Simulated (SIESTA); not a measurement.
Write the native input for SIESTA 5.4.2 that does the following.

```yaml
Task: single point
Functional: PBE
Potentials_or_basis: PseudoDojo 0.4 standard (PBE files)
Basis: DZP (energy shift 0.003 Ry; two zetas on semicore shells)
Grid_cutoff: 800 Ry
Energy_shift: 0.003 Ry
k_mesh: 9 × 9 × 9
Occupations: fermi-dirac, width 0.05 eV
Spin: no spin polarisation
```

Mo2N:

```
Mo N
1.0
    -2.10000    2.10000    4.00000
     2.10000   -2.10000    4.00000
     2.10000    2.10000   -4.00000
Mo N
4 2
Direct
  0.74200 0.74200 0.00000
  0.49200 0.99200 0.50000
  0.00800 0.50800 0.50000
  0.25800 0.25800 0.00000
  0.75000 0.25000 0.50000
  0.00000 0.00000 0.00000
```

One way to write it, as run:

Mo2N.fdf

```
SystemName                      Mo2N
SystemLabel                     Mo2N
NumberOfSpecies                 2
NumberOfAtoms                   6
%block ChemicalSpeciesLabel
  1  42 Mo
  2   7 N
%endblock ChemicalSpeciesLabel
%include structure.fdf

%block kgrid.MonkhorstPack
    9   0   0  0.0
    0   9   0  0.0
    0   0   9  0.0
%endblock kgrid.MonkhorstPack
XC.Functional                   GGA
XC.Authors                      PBE
PAO.BasisSize                   DZP
PAO.EnergyShift                 0.003 Ry
Mesh.Cutoff                     800 Ry
OccupationFunction              FD
ElectronicTemperature           0.05 eV
MaxSCFIterations                120
SCF.MustConverge                false
SCF.Mixer.Method                Pulay
SCF.Mixer.Weight                0.25
SCF.Mixer.History               8
SCF.DM.Tolerance                5.0e-05
SCF.H.Tolerance                 1.0e-03 eV
WriteForces                     true
Charge.Mulliken                 end
Charge.Hirshfeld                end
Charge.Voronoi                  end
SaveRho                         true
SaveElectrostaticPotential      true
%block PAO.Basis
  Mo 5
  n=4 0 2
    3.234 0.000
  n=5 0 2
    8.986 0.000
  n=4 1 2
    3.729 0.000
  n=5 1 1
    8.986
  n=4 2 2
    6.762 0.000
%endblock PAO.Basis
```

structure.fdf

```
LatticeConstant                 1.0 Ang
%block LatticeVectors
    -2.1000000000     2.1000000000     4.0000000000
     2.1000000000    -2.1000000000     4.0000000000
     2.1000000000     2.1000000000    -4.0000000000
%endblock LatticeVectors
AtomicCoordinatesFormat         Fractional
%block AtomicCoordinatesAndAtomicSpecies
     0.7420000000     0.7420000000     0.0000000000  1  Mo
     0.4920000000     0.9920000000     0.5000000000  1  Mo
     0.0080000000     0.5080000000     0.5000000000  1  Mo
     0.2580000000     0.2580000000     0.0000000000  1  Mo
     0.7500000000     0.2500000000     0.5000000000  2  N
     0.0000000000     0.0000000000     0.0000000000  2  N
%endblock AtomicCoordinatesAndAtomicSpecies
```

Potentials or basis: PseudoDojo 0.4 standard (PBE files), DZP (energy shift 0.003 Ry; two zetas on semicore shells).

Run with:

```sh
$ siesta Mo2N.fdf > Mo2N.out 2>&1
```

It gave:

```
Pressure               : 16.8 GPa
Largest force          : 0.737 eV/Å
Band gap on the k mesh : none (metal or under the smearing width)
Hirshfeld charges      : Mo +0.17; N -0.33 e
Voronoi charges        : Mo +0.24; N -0.48 e
```

Caveat: Mulliken charges of long-ranged orbitals can have an unphysical sign; so large a pressure means that the cell lies far from this level's equilibrium, or that cutoff or potentials fall short; the basis of atomic orbitals isn't converged, which shifts pressures, moduli and gaps.

Run time: 5 min on 1 thread of Arm Neoverse V1 (shared host), peak memory 0.58 GiB.
